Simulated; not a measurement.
All-electron card of H₄BrN

```xyz
6
Lattice="4.0000 0.0000 0.0000 0.0000 4.0000 0.0000 0.0000 0.0000 4.0000" Properties=species:S:1:pos:R:3 pbc="T T T"
H     0.5920    0.5920    0.5920
H     0.5920    3.4080    3.4080
H     3.4080    3.4080    0.5920
H     3.4080    0.5920    3.4080
Br    2.0000    2.0000    2.0000
N     0.0000    0.0000    0.0000
```

Atoms are numbered in the order listed.

The cell is COD entry 1008127, as deposited and not checked against the literature; nothing was relaxed.

Methods: DFT, PBE, all-electron LAPW, scalar-relativistic; DFT, PBE, PAW with the program's default frozen-core files, scalar-relativistic.

For LAPW: a Γ-centred 5×5×5 k mesh, Fermi–Dirac smearing of 0.02 eV, basis error target 1 meV/atom, no spin polarisation. PAW takes a cutoff of 420 eV at this cell. The runs share mesh, smearing and spin set-up. Values come from LAPW unless marked.

```json
{
 "Pressure at this cell": "32.5 kbar",
 "Band gap": "4.23 eV, indirect from M (0.5, 0.5, 0) to Γ",
 "Largest force": "0.587 eV/Å on H1",
 "Smallest direct gap on the path": "4.32 eV",
 "Löwdin charges (with 0.18 e of the cell spilling out of the atomic basis, so their sizes and signs hang on that basis)": "H1 0.33, Br5 -0.65, N6 -0.50 e",
 "Bader charges (from the PAW run)": "H1 +0.46, Br5 -0.74, N6 -1.12 e",
 "Volume per atom": "10.67 Å³"
}
```

Timing: of two timed runs behind this (inputs of 6 atoms), the shorter took 16 s of wall time and the longer 29 s, on 2 threads (processor not recorded). The program was a development build.
